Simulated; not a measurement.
Input of a run:

The input input.yaml:

```yaml
crystal:
  lattice:
    - [0.0, 2.179, 2.179]
    - [2.179, 0.0, 2.179]
    - [2.179, 2.179, 0.0]
  atoms:
    - { symbol: Si, position: [0.0, 0.0, 0.0] }
    - { symbol: C, position: [0.75, 0.75, 0.75] }
hamiltonian:
  xc: cam_b3lyp
  pseudopotentials: { kind: paw, source: jth }
  dispersion: d4
magnetization:
  spin_polarized: true
kpoints:
  mp_grid: { grid: [7, 7, 7] }
scf:
  occupations: { method: fermi_dirac, width: 0.05 }
output:
  forces: true
  stress: true
  eigenvalues: true
  write_density: true
  write_potential: true
  elf: true
  volumetric_format: npy
```

Potentials or basis: JTH PAW.

The run is started by

```console
$ dft run input.yaml --threads 1 --pin off --max-ram 2560MiB --backend cpu --events-out ev --progress --plain --runs-dir out
```

Question: What does it give for the pressure?

Answer: -6.4 GPa.

Question: Predict the band gap on the k mesh.

Answer: 5.64 eV, indirect (least direct gap 9.20 eV).

Question: Estimate the net moment.

Answer: 0.00 μB per cell.

Question: Predict the absolute moment.

Answer: 0.00 μB per cell.

Caveat: odd divisions of the mesh miss points on the zone boundary, where band edges often lie, so the gap on the mesh can be too wide; the thresholds are loose for stress.

The gap isn't set beside the measured one, since this odd mesh misses points on the zone boundary.

The CAM-B3LYP+D4 single point behind this (2 atoms in its input) took 67 s (wall time) on one thread of Arm Neoverse V1, with a peak memory of 1.3 GiB. The host was shared, so the time is rough. The program was a development build.
